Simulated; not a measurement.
**Two states of GdCo₂B₂**

```
Gd Co B
1.0
    -1.77598    1.77598    4.66189
     1.77598   -1.77598    4.66189
     1.77598    1.77598   -4.66189
Gd Co B
1 2 2
Direct
  0.00000 0.00000 0.00000
  0.75000 0.25000 0.50000
  0.25000 0.75000 0.50000
  0.37500 0.37500 0.00000
  0.62500 0.62500 0.00000
```

Level: PBE, with U_eff = 3.12 eV on Co d, U_eff = 4.6 eV on Gd f (all-electron-ortho-atomic projectors); 420 eV; 7×7×7 Γ-centred mesh; fermi-dirac occupations (width 0.1 eV); the program, fixed geometry.

State A: Gd1 up (collinear spin). State B: no moments (no spin polarisation).

Task: Compare the two self-consistent states.

Result: State A is lower by 1781.0 meV an atom at zero smearing; in free energy at this smearing B lies +1775.4 meV an atom from A.

```
state  free energy (meV/atom)  largest moment in a small sphere (μB)  net moment (μB/cell)  gap on mesh (eV)  pressure (GPa)  largest force (eV/Å)
    A                     0.0                                   7.01                  7.10             metal            -3.9                  1.44
    B                  1775.4                                   0.00                  0.00             metal            -3.0                  1.63
```

Origin: a database entry at a rescaled volume. Caveats: the k mesh is coarse if the cell is a metal; open f shell without moments; atoms or cell far from equilibrium.

Cost: of two timed runs behind this (inputs of 5 atoms), the shorter took 55 s of wall time and the longer 3 min, on one thread (processor not recorded). The program was a development build.
